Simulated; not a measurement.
# Bond compression in Al$_{2}$Os

```
CELL_PARAMETERS angstrom
-1.57766 1.57766 4.15127
1.57766 -1.57766 4.15127
1.57766 1.57766 -4.15127
ATOMIC_POSITIONS crystal
Al 0.33867 0.33867 0.00000
Al 0.66133 0.66133 0.00000
Os 0.00000 0.00000 0.00000
```

The cell is Materials Project entry mp-7188, used as a structure alone.

Its shortest bond, of 2.602 Å between atom 1 (Al) and the nearest image of atom 3 (Os), is scaled by moving both atoms along it, with the cell held and the other atoms too. The force apart is half the difference of the two atoms' forces along the bond; it holds the pull and push of their other neighbours too.

All numbers are LDA results (scalar-relativistic) from the program, with a Γ-centred 10×10×10 k mesh, Fermi–Dirac smearing of 0.03 eV, no spin polarisation. Methods: LAPW: all electrons, basis error target 1 meV/atom; PAW: frozen-core files, cutoff 420 eV.

Energies are extrapolated to zero smearing and count from the unscaled cell; pressure is positive in compression; gaps take the mesh and a band path. No temperature or zero-point motion is included.

Spin–orbit coupling is left out, which matters for the heavy atoms. The PAW files were made under PBE.

```csv
bond (Å),force apart (eV/Å),P LAPW (GPa),ΔE LAPW (eV/atom),P PAW − LAPW (GPa),ΔE PAW − LAPW (meV/atom),force PAW − LAPW (eV/Å)
2.602,-0.02,?,0.000,0.07,0.0,0.000
1.978,11.58,?,0.838,0.17,0.9,0.017
1.822,20.34,43.4,1.650,0.19,1.8,0.008
```

(1) What belongs in the row "1.978", column "P LAPW (GPa)"?

(2) What belongs in the row "2.602", column "P LAPW (GPa)"?

(3) How do the Löwdin populations by LAPW change from the unscaled cell to the last row, on the two atoms of the bond?

## Answers

(1) 23.4.

(2) -4.45.

(3) Al1 3p 2.24 → 2.10, Os3 5s 1.93 → 1.90, Os3 5d 7.30 → 7.56 electrons an atom. These are projections on the shells that the free atoms fill; 0.16 e a cell lies outside them at the start and 0.18 e at the end.

Run times: 6 timed runs behind this (inputs of 3 atoms) took 4.8 s to 8.4 min of wall time each (median 24 s), on one thread of Intel Xeon Platinum 8375C (Ice Lake). Launch command: `dft run input.yaml --threads 1 --pin off --max-ram 3072MiB --backend cpu --events-out ev --progress --plain --runs-dir out`. The hosts were shared, and the program was a development build.
